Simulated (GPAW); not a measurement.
# Ti2AlC (P6_3/mmc) in GPAW: a series of runs

One crystal, Ti2AlC, is run at these levels: PBEsol, LDA; tasks: band structure.

All numbers are computed with GPAW 26.7.0; they aren't measurements. Logs are shortened: lines on timing, memory, paths and dates and some standing lists are left out, and cuts for length are marked. The log counts tension as positive stress, the text compression.

### Step 1. Starting point

It takes space group P6_3/mmc (No. 194, hexagonal). The conventional cell has a = 3.057 Å, b = 3.057 Å, c = 13.686 Å, α = 90.00°, β = 90.00°, γ = 120.00°. Around Ti (site symmetry 3m) lie 3 C at 2.11 Å. Al (site symmetry -6m2) has 6 Ti at 2.88 Å and 6 Al at 3.06 Å as nearest neighbours. Around C (site symmetry -3m) lie 6 Ti at 2.11 Å.

The cell comes from a database or a generator and needn't be the stable form of this composition.

### Step 2. Band structure, PBEsol

Input file run.py:

```python
from ase import Atoms
from ase.dft.bandgap import bandgap
from ase.io import write
from ase.units import GPa
from gpaw import GPAW, PW, setup_paths

setup_paths.insert(0, '.')

atoms = Atoms(['Ti', 'Ti', 'Ti', 'Ti', 'Al', 'Al', 'C', 'C'],
              cell=[[3.0574483753, 0.0, 0.0],
                    [-1.5287241877, 2.6478279638, 0.0],
                    [0.0, 0.0, 13.68598019]],
              scaled_positions=[[0.3333333333, 0.6666666667, 0.41598689],
                                [0.6666666667, 0.3333333333, 0.91598689],
                                [0.6666666667, 0.3333333333, 0.58401311],
                                [0.3333333333, 0.6666666667, 0.08401311],
                                [0.6666666667, 0.3333333333, 0.25],
                                [0.3333333333, 0.6666666667, 0.75],
                                [0.0, 0.0, 0.5],
                                [0.0, 0.0, 0.0]],
              pbc=True)

calc = GPAW(mode=PW(800),
            xc='PBEsol',
            kpts={'size': (7, 7, 2), 'gamma': True},
            occupations={'name': 'fermi-dirac', 'width': 0.05},
            nbands=57,
            convergence={'density': 1e-05, 'energy': 1e-05},
            maxiter=150,
            txt='gpaw.txt')
atoms.calc = calc
energy = atoms.get_potential_energy()
forces = atoms.get_forces()
stress = atoms.get_stress()
calc.write('gs.gpw')
write('result.traj', atoms)
print(f'Energy: {energy:.6f} eV')
print('Forces (eV/A):')
print(forces.round(4))
print('Stress (GPa):', (stress / GPa).round(3))
print('Fermi level:', round(calc.get_fermi_level(), 4), 'eV')
print(f'Gap: {bandgap(calc)[0]:.4f} eV, direct: {bandgap(calc, direct=True)[0]:.4f} eV')

path = atoms.cell.bandpath('GMKGALHA,LM,KH', npoints=60, eps=1e-4)
bs_calc = calc.fixed_density(kpts=path, symmetry='off', nbands=83,
                             convergence={'bands': 'CBM+6.0', 'eigenstates': 1e-6}, txt='bands.txt')
bs = bs_calc.band_structure()
bs.write('bs.json')
print(f'Gap on the path: {bandgap(bs_calc)[0]:.4f} eV')
```

Potentials or basis: PAW data sets generated in the run's folder for this functional, pw.

Launch:

```bash
$ gpaw-setup -f PBEsol Al C Ti
$ OMP_NUM_THREADS=1 python run.py
```

gpaw.txt:

```text
__  _  _
 | _ |_)|_||  |
 |__||  | ||/\| - 26.7.0

Input parameters:
  mode=PW(ecut=800.0),
  convergence={'density': 1e-05, 'energy': 1e-05},
  kpts=MonkhorstPack(size=(7, 7, 2), gamma=True),
  maxiter=150,
  nbands=57,
  occupations=Occupations(name='fermi-dirac', width=0.05),
  xc=XC(name='PBEsol')

Diagonalizing LCAO Hamiltonian
Converting LCAO to pw mode

            Ti

         Al

            Ti

       C Ti

            Al

         Ti

       C

Atoms  # Å, Bohr magnetons
|   | symbol |         x |        y |         z |    initial magnetic moments |
|---|--------|-----------|----------|-----------|-----------------------------|
| 0 |     Ti | -0.000000 | 1.765219 |  5.693188 | ( 0.0000,  0.0000,  0.0000) |
| 1 |     Ti |  1.528724 | 0.882609 | 12.536178 | ( 0.0000,  0.0000,  0.0000) |
| 2 |     Ti |  1.528724 | 0.882609 |  7.992792 | ( 0.0000,  0.0000,  0.0000) |
| 3 |     Ti | -0.000000 | 1.765219 |  1.149802 | ( 0.0000,  0.0000,  0.0000) |
| 4 |     Al |  1.528724 | 0.882609 |  3.421495 | ( 0.0000,  0.0000,  0.0000) |
| 5 |     Al | -0.000000 | 1.765219 | 10.264485 | ( 0.0000,  0.0000,  0.0000) |
| 6 |      C |  0.000000 | 0.000000 |  6.842990 | ( 0.0000,  0.0000,  0.0000) |
| 7 |      C |  0.000000 | 0.000000 |  0.000000 | ( 0.0000,  0.0000,  0.0000) |

Unit cell  # Å
| periodic |         x |        y |         z |   lengths |     angles |
|----------|-----------|----------|-----------|-----------|------------|
|      yes |  3.057448 | 0.000000 |  0.000000 |  3.057448 |  90.000000 |
|      yes | -1.528724 | 2.647828 |  0.000000 |  3.057448 |  90.000000 |
|      yes |  0.000000 | 0.000000 | 13.685980 | 13.685980 | 120.000000 |

Number of symmetries: 12
Symmetry operations  # r_c * U_cc + t_c -> r_c
|    | kind |            matrix            |
|----|------|------------------------------|
|  0 |  σ   |  1, 1, 0,  0,-1, 0,  0, 0, 1 |
|  1 |  S6  |  1, 1, 0, -1, 0, 0,  0, 0,-1 |
|  2 |  E   |  1, 0, 0,  0, 1, 0,  0, 0, 1 |
|  3 |  C2  |  1, 0, 0, -1,-1, 0,  0, 0,-1 |
|  4 |  C2  |  0, 1, 0,  1, 0, 0,  0, 0,-1 |
|  5 |  C3  |  0, 1, 0, -1,-1, 0,  0, 0, 1 |
|  6 |  S6  |  0,-1, 0,  1, 1, 0,  0, 0,-1 |
|  7 |  σ   |  0,-1, 0, -1, 0, 0,  0, 0, 1 |
|  8 |  σ   | -1, 0, 0,  1, 1, 0,  0, 0, 1 |
|  9 |  i   | -1, 0, 0,  0,-1, 0,  0, 0,-1 |
| 10 |  C3  | -1,-1, 0,  1, 0, 0,  0, 0, 1 |
| 11 |  C2  | -1,-1, 0,  0, 1, 0,  0, 0,-1 |

BZ-sampling:
  Number of BZ points: 98
  Number of IBZ points: 16

  Monkhorst-Pack size: [7, 7, 2]
  Monkhorst-Pack shift: [0.0, 0.0, 0.25]

K-points  # in reciprocal-cell coordinates
|     |                                coordinates |     weight |
|-----|--------------------------------------------|------------|
|   0 | (  0.00000000,   0.00000000,   0.00000000) | 0.01020408 |
|   1 | (  0.00000000,   0.00000000,   0.50000000) | 0.01020408 |
|   2 | (  0.14285714,   0.00000000,   0.00000000) | 0.06122449 |
|   3 | (  0.14285714,   0.00000000,   0.50000000) | 0.06122449 |
|   4 | (  0.28571429,  -0.14285714,   0.00000000) | 0.06122449 |
|   5 | (  0.28571429,  -0.14285714,   0.50000000) | 0.06122449 |
|   6 | (  0.28571429,   0.00000000,   0.00000000) | 0.06122449 |
|   7 | (  0.28571429,   0.00000000,   0.50000000) | 0.06122449 |
|   8 | (  0.42857143,  -0.14285714,   0.00000000) | 0.12244898 |
|   9 | (  0.42857143,  -0.14285714,   0.50000000) | 0.12244898 |
| ... |                                            |            |
|  15 | (  0.42857143,   0.42857143,   0.50000000) | 0.06122449 |

[... 68 lines left out ...]
    |    p |        |      24.522 |    1.085 |
    |    d |        |       0.000 |    1.085 |

    Using partial waves for Al as LCAO basis

  C:
    name:    Carbon
    Z:       6.0
    valence: 4
    core:    2
    charge:  0.0  # [|e|]
    compensation charges:
      type: gauss
      rc: 0.20  # [Å]
      lmax: 2
    cutoffs:
      filter: 1.14  # [Å]
      core: 1.14  # [Å]
    projectors
    | kind |    occ | energy [eV] | rcut [Å] |
    |------|--------|-------------|----------|
    |   2s |  2.000 |     -13.648 |    0.635 |
    |   2p |  2.000 |      -5.232 |    0.635 |
    |    s |        |      13.563 |    0.635 |
    |    p |        |      21.979 |    0.635 |
    |    d |        |       0.000 |    0.635 |

    Using partial waves for C as LCAO basis

Reference energy: -108017.169975  # eV

eigensolver:
  PPCG
  Converge bands: occupied
  niter=2

density mixing:
  MSR1-Mixer
  Pratt-step length: 0.05
  Maximum mixing coefficient: 0.75
  Old densities: 10
  SVD Regularization: 0.005
  Good broyden scale: 1.0
  Trust region scale: 1.0
  Backstep threshold: 4.0
  History deletion threshold: 6.0
  Fourier metric: weight=20.0, sigma=0.015

occupation numbers:
  Fermi-Dirac:
    width: 0.0500  # eV

poisson solver:
  ecut: 6400.0  # eV

xc functional:
  name: PBEsol with 2 nearest neighbor stencil

convergence criteria:
- Maximum integral of absolute [dens]ity change: 1e-05 electrons / valence electron
- Maximum [total energy] change in last 3 cyles: 1e-05 eV / valence electron
- Maximum integral of absolute [eigenst]ate change: 4e-08 eV^2 / valence electron
maximum number of iterations: 150

SCF iterations
|iter     | |      energy | eigst |  dens |
|---------|-|-------------|-------|-------|
|iter:   1| |  -68.865449 | +0.32 |       |
|iter:   2| |  -66.574770 | -1.39 | -0.97 |
|iter:   3| |  -62.379555 | -0.36 | -1.03 |
|iter:   4| |  -62.298373 | -1.82 | -1.59 |
|iter:   5| |  -62.329477 | -2.44 | -1.82 |
|iter:   6| |  -62.317432 | -2.82 | -2.05 |
|iter:   7| |  -62.326388 | -3.82 | -2.39 |
|iter:   8| |  -62.308843 | -3.77 | -2.27 |
|iter:   9| |  -62.308783 | -5.13 | -3.39 |
|iter:  10| |  -62.308783c| -5.83 | -3.78 |
|iter:  11| |  -62.308789c| -7.05 | -4.43 |
|iter:  12| |  -62.308789c| -7.60c| -4.80 |
|iter:  13| |  -62.308790c| -7.81c| -5.17c|

Converged in 13 steps
Energy contributions relative to reference atoms: (reference = -108017.169975)

Energy contributions:
  Kinetic:          53.910969
  Coulomb:         -53.952095
  Zero:              0.229152
  External:          0.000000
  Xc:              -62.490317
  Entropy:          -0.012997
  Spinorbit:         0.000000
  ----------------------------
  Free energy:     -62.315288
  Extrapolated:    -62.308790

dipole moment: (-6.076679, -10.525117, -27.200889)  # |e|*Ang

Fermi level: 7.962
Eigenvalues  # (at kpt = [0.000, 0.000, 0.000])
| band index |      eig [eV] | occ [0-2] |
|------------|---------------|-----------|
|          0 |       -48.253 |     2.000 |
|        ... |               |           |
|         20 |         2.681 |     2.000 |
|         21 |         3.627 |     2.000 |
|         22 |         5.772 |     2.000 |
|         23 |         5.772 |     2.000 |
|         24 |         5.776 |     2.000 |
|         25 |         5.776 |     2.000 |
[... 8 lines left out ...]
|         34 |         9.855 |     0.000 |
|         35 |         9.855 |     0.000 |
|        ... |               |           |
|         56 |        21.018 |     0.000 |

No gap
No difference between direct/indirect transitions

Forces  # eV/Ang
|        x |        y |        z |
|----------|----------|----------|
| -0.00000 |  0.00000 |  0.27671 |  # Ti   0
|  0.00000 | -0.00000 |  0.27653 |  # Ti   1
|  0.00000 | -0.00000 | -0.27671 |  # Ti   2
| -0.00000 |  0.00000 | -0.27653 |  # Ti   3
| -0.00000 | -0.00000 | -0.00005 |  # Al   4
|  0.00000 |  0.00000 |  0.00005 |  # Al   5
|  0.00000 |  0.00000 |  0.00000 |  # C    6
|  0.00000 |  0.00000 |  0.00000 |  # C    7

Stress tensor  # eV/Ang^3
|        x |         y |         z |
|----------|-----------|-----------|
| 0.017940 |  0.000000 |  0.000000 |
| 0.000000 |  0.017940 | -0.000000 |
| 0.000000 | -0.000000 |  0.017955 |

# Writing to gs.gpw (mode='')
```

Run time: 6 min. Hardware: 1 thread of Arm Neoverse V2, shared host; peak memory 0.97 GiB.

What came out:

* Free energy: -62.3153 eV
* Pressure: -2.9 GPa
* Largest force: 0.277 eV/Å
* Band gap along the path: none (metal or under the smearing width)

Forces on the atoms (eV/Å):
```
Ti   0.000  0.000  0.277
Ti   0.000  0.000  0.277
Ti   0.000  0.000 -0.277
Ti   0.000  0.000 -0.277
Al   0.000  0.000  0.000
Al   0.000  0.000  0.000
C    0.000  0.000  0.000
C    0.000  0.000  0.000
```

Levels at the corners of the path, in eV from the Fermi level:
```csv
point,band 28,band 29,band 30,band 31,band 32,band 33,band 34,band 35
Γ,-1.24,0.42,0.75,0.98,0.98,1.00,1.00,1.89
M,-2.04,-1.23,-1.20,-0.65,-0.64,1.72,2.20,2.29
K,-1.09,-1.08,-1.08,-0.67,-0.67,-0.11,0.97,2.03
Γ,-1.24,0.42,0.75,0.98,0.98,1.00,1.00,1.89
A,-1.69,0.61,0.61,0.99,0.99,0.99,0.99,1.92
L,-2.27,-1.20,-1.20,-0.64,-0.64,1.98,1.98,2.39
H,-1.47,-1.13,-1.13,-0.62,-0.62,0.43,0.43,1.88
A,-1.69,0.61,0.61,0.99,0.99,0.99,0.99,1.92
L,-2.27,-1.20,-1.20,-0.64,-0.64,1.98,1.98,2.39
M,-2.04,-1.23,-1.20,-0.65,-0.64,1.72,2.20,2.29
K,-1.09,-1.08,-1.08,-0.67,-0.67,-0.11,0.97,2.03
H,-1.47,-1.13,-1.13,-0.62,-0.62,0.43,0.43,1.88
```

(Part 1 of 2 ends here.)
